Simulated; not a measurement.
# Ga2AsP: enthalpy under pressure, worked through

Level of theory: DFT r2SCAN, scalar-relativistic, plane waves, PAW. (500 eV cutoff, 12×12×12 k-mesh, Gaussian smearing of 0.02 eV, no spin polarisation)

The relaxed crystal:

```
Ga P As
1.0
     1.96483    1.13439    6.42050
    -1.96483    1.13439    6.42050
     0.00000   -2.26879    6.42050
Ga P As
2 1 1
Direct
  0.99761 0.99761 0.99761
  0.50248 0.50248 0.50248
  0.62505 0.62505 0.62505
  0.12486 0.12486 0.12486
```

Cell and atoms were relaxed at each target pressure within the start's symmetry (R3m), at zero temperature; other phases can be more stable under pressure. H = E + PV with P the target; E is the free energy at the smearing used, whose derivative the pressure is, per atom and counted from zero pressure.

```
P (GPa) V (Å³/atom) E − E0 (meV) H − H0 (meV)
      0       21.466           0.0           0.0
      2       20.975           2.9         264.7
      5       20.304          17.3         650.9
     10       19.410          58.7        1270.2
     20       18.074         181.5        2437.7
     40       16.298         505.4        4574.4
```

Question: Thermodynamics gives dH/dP = V along a relaxed path. Integrate V over P by the trapezoid rule and compare with the computed enthalpies.

Answer: With 1 eV/Å³ = 160.22 GPa, each step adds the mean volume times ΔP / 160.22:
| P (GPa) | ∫V dP (meV) | H − H0 (meV) | difference (meV) |
| --- | --- | --- | --- |
| 2 | 264.9 | 264.7 | 0.2 |
| 5 | 651.4 | 650.9 | 0.4 |
| 10 | 1271.1 | 1270.2 | 0.9 |
| 20 | 2440.8 | 2437.7 | 3.1 |
| 40 | 4586.2 | 4574.4 | 11.9 |

V(P) curves upward, so the trapezoid rule runs high; integrating a smooth curve through the same points puts that excess at about 11.3 meV at 40 GPa, against the 11.9 meV found.

Question: At 40 GPa, how much of the enthalpy change is stored energy and how much is the PV term?

Answer: E rises by 505 meV/atom and PV is 40 × 16.298 / 160.22 = 4069 meV/atom, so PV makes 89 % of ΔH. So between rival structures at high pressure a small difference in volume can outweigh the difference in energy: 1 % of this volume is worth 40.7 meV/atom at this pressure.

Question: What bulk modulus do the lowest pressures give?

Answer: From the pressures that the runs reached, -2.00 GPa (22.047 Å³) and 1.94 GPa (20.975 Å³), B = −ΔP/Δln V = 3.94 / 0.0498 = 79 GPa, a mean over that range.

Question: The gap is 1.286 eV at -2.00 GPa and 1.586 eV at 1.94 GPa. What pressure coefficient and volume deformation potential follow?

Answer: dE_g/dP = 76.2 meV/GPa, and a_V = dE_g/d ln V = −B dE_g/dP = -6.02 eV. A gap that opens under pressure, with a_V of several eV below zero, is what an s-like antibonding conduction edge gives, since compression pushes it up. If the edges move to other points of the zone within the range, this is a mean of two slopes. Gaps are generalised Kohn–Sham gaps over the whole zone.

Timing: 10 of the runs behind this (inputs of 4 atoms) needed 48 s to 2.7 min of wall time each (median 1.9 min), on one thread of Intel Xeon 6975P-C (Granite Rapids). Of these: r2SCAN cell relaxation, 2.6 min. Launch command: `dft run input.yaml --threads 1 --pin off --max-ram 2560MiB --backend cpu --events-out ev --progress --plain --runs-dir out`. The hosts were shared with other jobs. The program was a development build.
